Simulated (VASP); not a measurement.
# Mg5Zn2O8 (a cell with a defect) in VASP: further runs, part 2 of 2

VASP 6.6.1. Earlier steps stand in the parts before.

### 3 Single point, PBE (Mg vacancy after atom 4 has jumped, atoms relaxed)

INCAR

```
SYSTEM = Mg5Zn2O8
ALGO = Fast
EDIFF = 1E-6
ENCUT = 520
GGA = PE
ISIF = 2
ISMEAR = 0
LASPH = .True.
LCHARG = .False.
LREAL = Auto
LWAVE = .False.
NBANDS = 54
NELECT = 84.0
NELM = 100
PREC = Accurate
SIGMA = 0.05
```

KPOINTS

```
k-points
0
Gamma
  4 4 4
  0 0 0
```

POSCAR

```
Mg5Zn2O8
1.0
   -6.0394792171      0.0000000000      0.0000000000
   -3.0197396086     -4.2724936186     -3.0252126966
   -3.0197396086     -4.2724936186      3.0252126966
Mg Zn O
5 2 8
Direct
    0.5000000000      0.0000000000      0.0000000000
    0.5000000000      0.5000000000      0.5000000000
    1.0000000000      0.5000000000      0.0000000000
    0.0000000000      0.0000000000      0.5000000000
    0.5000000000      0.5000000000      0.0000000000
    0.0000000000      0.0000000000      0.0000000000
    0.0000000000      0.5000000000      0.5000000000
    0.7590926186      0.2630650424      0.2407862024
    0.7590926186      0.7407862024      0.7630650424
    0.2421680699      0.2609193688      0.7609193688
    0.2612349159      0.7500823640      0.2500823640
    0.7387650841      0.2499176360      0.7499176360
    0.7578319301      0.7390806312      0.2390806312
    0.2409073814      0.7369349576      0.7592137976
    0.2409073814      0.2592137976      0.2369349576
```

Potentials or basis: VASP PAW PBE potentials, release 64 (Mg, Zn, O).

Run with:

```console
cat potpaw_PBE.64/Mg/POTCAR potpaw_PBE.64/Zn/POTCAR potpaw_PBE.64/O/POTCAR > POTCAR
mpirun -np 1 vasp_std > vasp.out
```

OUTCAR:

```text
SYSTEM = Mg5Zn2O8
   EDIFF = 1E-6
   ENCUT = 520
   GGA = PE
   ISIF = 2
   ISMEAR = 0
   LASPH = .True.
   LREAL = Auto
   NELECT = 84.0
   NELM = 100
   PREC = Accurate

 ion  position               nearest neighbor table
   1  0.500  0.000  0.000-  11 2.09  12 2.09   9 2.12  15 2.12  13 2.13  10 2.13   6 3.02   6 3.02
                             3 3.02   3 3.02   4 3.02   4 3.02   5 3.02   5 3.02   2 3.03   2 3.03
   2  0.500  0.500  0.500-  11 2.09  12 2.09   8 2.12  14 2.12  13 2.13  10 2.13   7 3.02   7 3.02
                             4 3.02   3 3.02   4 3.02   3 3.02   5 3.02   5 3.02   1 3.03   1 3.03
   3  0.000  0.500  0.000-   9 2.04  15 2.04  14 2.04   8 2.04  10 2.04  13 2.04   5 3.02   5 3.02
                             1 3.02   1 3.02   2 3.02   2 3.02   6 3.02   6 3.02   7 3.02   7 3.02
   4  0.000  0.000  0.500-  11 2.14  12 2.14   8 2.14   9 2.14  14 2.14  15 2.14   1 3.02   2 3.02
                             1 3.02   2 3.02   7 3.02   7 3.02   6 3.02   6 3.02   3 3.03   3 3.03
   5  0.500  0.500  0.000-  11 2.14  12 2.14   8 2.14   9 2.14  14 2.14  15 2.14   3 3.02   3 3.02
                             6 3.02   7 3.02   6 3.02   7 3.02   1 3.02   2 3.02   2 3.02   1 3.02
   6  0.000  0.000  0.000-  10 2.15  13 2.15   8 2.15  14 2.15  11 2.19  12 2.19   1 3.02   1 3.02
                             5 3.02   5 3.02   3 3.02   3 3.02   4 3.02   4 3.02   7 3.03   7 3.03
   7  0.000  0.500  0.500-  10 2.15  13 2.15   9 2.15  15 2.15  11 2.19  12 2.19   2 3.02   2 3.02
                             5 3.02   5 3.02   3 3.02   4 3.02   4 3.02   3 3.02   6 3.03   6 3.03
   8  0.759  0.263  0.241-   3 2.04   2 2.12   5 2.14   4 2.14   6 2.15
   9  0.759  0.741  0.763-   3 2.04   1 2.12   5 2.14   4 2.14   7 2.15
  10  0.242  0.261  0.761-   3 2.04   2 2.13   1 2.13   6 2.15   7 2.15
  11  0.261  0.750  0.250-   2 2.09   1 2.09   4 2.14   5 2.14   6 2.19   7 2.19
  12  0.739  0.250  0.750-   2 2.09   1 2.09   4 2.14   5 2.14   6 2.19   7 2.19
  13  0.758  0.739  0.239-   3 2.04   2 2.13   1 2.13   6 2.15   7 2.15
  14  0.241  0.737  0.759-   3 2.04   2 2.12   5 2.14   4 2.14   6 2.15
  15  0.241  0.259  0.237-   3 2.04   1 2.12   5 2.14   4 2.14   7 2.15

  LATTYP: Found a body centered orthorhombic cell.
 ALAT       =     6.0394792171
 B/A-ratio  =     1.0018124371
 C/A-ratio  =     1.4148549784

  Lattice vectors:

 A1 = (   3.0197396086,   4.2724936186,   3.0252126966)
 A2 = (  -3.0197396085,   4.2724936186,  -3.0252126966)
 A3 = (  -3.0197396086,  -4.2724936186,   3.0252126966)

Analysis of symmetry for initial positions (statically):
=====================================================================
 Subroutine PRICEL returns:
 Original cell was already a primitive cell.

 Routine SETGRP: Setting up the symmetry group for a
 body centered orthorhombic supercell.

 Subroutine GETGRP returns: Found  4 space group operations
 (whereof  2 operations were pure point group operations)
 out of a pool of  8 trial point group operations.

The static configuration has the point symmetry S_2 .
 The point group associated with its full space group is C_2h.

Analysis of symmetry for dynamics (positions and initial velocities):
=====================================================================
 Subroutine PRICEL returns:
 Original cell was already a primitive cell.

 Routine SETGRP: Setting up the symmetry group for a
 body centered orthorhombic supercell.

 Subroutine GETGRP returns: Found  4 space group operations
[... 122 lines left out ...]
   ICHARG =      2    charge: 1-file 2-atom 10-const
   ISPIN  =      1    spin polarized calculation?
   LNONCOLLINEAR =      F non collinear calculations
   LSORBIT =      F    spin-orbit coupling
   LASPH  =      T    aspherical Exc in radial PAW
   ENCUT  =  520.0 eV  38.22 Ry    6.18 a.u.  11.23 11.24 11.24*2*pi/ulx,y,z
   NELM   =    100;   NELMIN=  2; NELMDL= -5     # of ELM steps
   EDIFF  = 0.1E-05   stopping-criterion for ELM
   LREAL  =      T    real-space projection
   EDIFFG = 0.1E-04   stopping-criterion for IOM
   NSW    =      0    number of steps for IOM
   IBRION =     -1    ionic relax: 0-MD 1-quasi-New 2-CG
   NFREE  =      0    steps in history (QN), initial steepest desc. (CG)
   ISIF   =      2    stress and relaxation
   ISYM   =      2    0-nonsym 1-usesym 2-fastsym
   POTIM  = 0.5000    time-step for ionic-motion
   TEBEG  =    0.0;   TEEND  =   0.0 temperature during run
   PSTRESS=    0.0 pullay stress
   NELECT =      84.0000    total number of electrons
   NUPDOWN=      -1.0000    fix difference up-down
   EMIN   =  10.00;   EMAX   =-10.00  energy-range for DOS
   EFERMI =   0.00;   METHOD = LEGACY
   ISMEAR =     0;   SIGMA  =   0.05  broadening in eV -4-tet -1-fermi 0-gaus
   EFERMI_NEDOS =   21; number of points for ismear=-14 and -15
   IALGO  =     68    algorithm
   IMIX   =      4    mixing-type and parameters
     AMIX     =   0.40;   BMIX     =  1.00
     AMIX_MAG =   1.60;   BMIX_MAG =  1.00
  volume/ion in A,a.u.               =      10.41        70.24
  Fermi-wavevector in a.u.,A,eV,Ry     =   1.331514  2.516196 24.122161  1.772929
  Thomas-Fermi vector in A             =   2.460519
   LORBIT       =      0    0 simple, 1 ext, 2 COOP (PROOUT), +10 PAW based schemes
   GGA     = PE    functional components
   LHFCALC =     F    Hartree Fock is set to
   AEXX    =    0.0000 exact exchange contribution
   IVDW    =     0    specifies the selected vdW correction
   LEPSILON=     F    determine dielectric tensor
   LRPA    =     F    only Hartree local field effects (RPA)
 non-spin polarized calculation
 RMM-DIIS sequential band-by-band and
 Gauss-broadening in eV      SIGMA  =   0.05
  energy-cutoff  :      520.00
  volume of cell :      156.12
 maximum number of plane-waves:      4279
 NGX is ok and might be reduce to    48
   NGX = 23   NGY = 23   NGZ = 23

 number of electron      84.0000015 magnetization

 Free energy of the ion-electron system (eV)
  ---------------------------------------------------
  ext. energy  EPLUGINS =         0.00000000
  ---------------------------------------------------
  free energy    TOTEN  =       -75.08537602 eV

  energy without entropy =      -75.08537602  energy(sigma->0) =      -75.08537602

 E-fermi :   2.6822     XC(G=0): -10.9913

 val. band max:        2.4559167602   @ k =   0.5000   0.0000   0.0000
 cond. band min:       5.2781771079   @ k =   0.0000   0.0000   0.0000
 fundamental gap:      2.8222603477
 Fermi energy:         2.6821913021

 k-point     1 :       0.0000    0.0000    0.0000
  band No.  band energies     occupation
      1     -15.4379      2.00000
      2     -14.8148      2.00000
      3     -14.1080      2.00000
      4     -13.7426      2.00000
      5     -13.6429      2.00000
      6     -13.6388      2.00000
[... 1357 lines left out ...]
     53      13.4834      0.00000
     54      13.7796      0.00000

------------------------ aborting loop because EDIFF is reached ----------------------------------------

  FORCE on cell =-STRESS in cart. coord.  units (eV):
  Direction    XX          YY          ZZ          XY          YZ          ZX
  --------------------------------------------------------------------------------------
  -------------------------------------------------------------------------------------
  Total       13.6635418     12.6351329     13.5856801     -0.3108190      0.0000000      0.0000000
  in kB      140.2190585    129.6652415    139.4200209     -3.1897113      0.0000000      0.0000000
  external PRESSURE =     136.4347736 kB  Pullay stress =       0.0000000 kB

 VOLUME and BASIS-vectors are now :
 -----------------------------------------------------------------------------
  energy-cutoff  :      520.00
  volume of cell :      156.12
      direct lattice vectors                 reciprocal lattice vectors
    -6.039479217  0.000000000  0.000000000    -0.165577190  0.117027676  0.000000000
    -3.019739609 -4.272493619 -3.025212697     0.000000000 -0.117027676 -0.165277635
    -3.019739609 -4.272493619  3.025212697     0.000000000 -0.117027676  0.165277635

 POSITION                                       TOTAL-FORCE (eV/Angst)
 -----------------------------------------------------------------------------------
     -3.01974      0.00000      0.00000        -0.000000     -0.000000      0.000000
     -6.03948     -4.27249      0.00000         0.000000     -0.000000      0.000000
     -1.50987     -2.13625     -1.51261        -0.000000     -0.000000      0.000000
     -1.50987     -2.13625      1.51261         0.000000     -0.000000      0.000000
     -4.52961     -2.13625     -1.51261         0.000000     -0.000000      0.000000
      0.00000      0.00000      0.00000         0.000000     -0.000000      0.000000
     -3.01974     -4.27249      0.00000         0.000000     -0.000000      0.000000
     -6.10602     -2.15270     -0.06740        -0.008690     -0.042354     -0.008472
     -9.12576     -6.42519      0.06740        -0.008690     -0.042354      0.008472
     -4.54826     -4.36580      1.51261        -0.060775     -0.015242      0.000000
     -4.59796     -4.27320     -1.51261        -0.055227      0.001141      0.000000
     -7.48100     -4.27179      1.51261         0.055227     -0.001141      0.000000
     -7.53070     -4.17919     -1.51261         0.060775      0.015242      0.000000
     -5.97293     -6.39229      0.06740         0.008690      0.042354      0.008472
     -2.95320     -2.11979     -0.06740         0.008690      0.042354     -0.008472
 -----------------------------------------------------------------------------------
    total drift:                               -0.000000     -0.000000      0.000000

  FREE ENERGIE OF THE ION-ELECTRON SYSTEM (eV)
  ---------------------------------------------------
  free  energy   TOTEN  =       -75.0853760178 eV

  energy  without entropy=      -75.0853760178  energy(sigma->0) =      -75.08537602
```

It took 8.8 min on 1 thread of Intel Xeon Platinum 8488C (Sapphire Rapids), shared host; peak memory 0.39 GiB.

Results:

- Free energy: -75.0854 eV
- Largest force: 0.063 eV/Å
- Band gap on the k mesh: 2.82 eV, indirect (least direct gap 2.90 eV)

Forces in eV/Å, atoms in the order of the input:
```
Mg   0.000  0.000  0.000
Mg   0.000  0.000  0.000
Mg   0.000  0.000  0.000
Mg   0.000  0.000  0.000
Mg   0.000  0.000  0.000
Zn   0.000  0.000  0.000
Zn   0.000  0.000  0.000
O   -0.009 -0.042 -0.008
O   -0.009 -0.042  0.008
O   -0.061 -0.015  0.000
O   -0.055  0.001  0.000
O    0.055 -0.001  0.000
O    0.061  0.015  0.000
O    0.009  0.042  0.008
O    0.009  0.042 -0.008
```

Levels at points of the mesh, in eV from the valence-band top:
```csv
k point,band 39,band 40,band 41,band 42,band 43,band 44,band 45,band 46
"(0.00, 0.00, 0.00)",-0.26,-0.26,-0.11,-0.08,2.82,5.69,6.14,6.95
"(0.50, 0.00, 0.00)",-0.42,-0.40,-0.14,0.00,4.78,6.00,6.41,8.02
"(0.50, 0.50, 0.50)",-0.53,-0.51,-0.18,-0.14,5.09,5.87,6.65,8.25
"(0.00, 0.50, 0.00)",-0.40,-0.28,-0.25,-0.13,5.04,5.30,7.62,7.79
"(0.50, 0.50, 0.00)",-0.65,-0.47,-0.37,-0.14,5.74,5.76,8.02,8.14
"(0.00, 0.50, 0.50)",-0.66,-0.48,-0.39,-0.31,5.39,6.82,7.30,7.61
```

Caveat: the cell carries a net charge on a neutralising background, which shifts energy and pressure; the cell is charged against a uniform background, so pressure and absolute levels hang on convention.
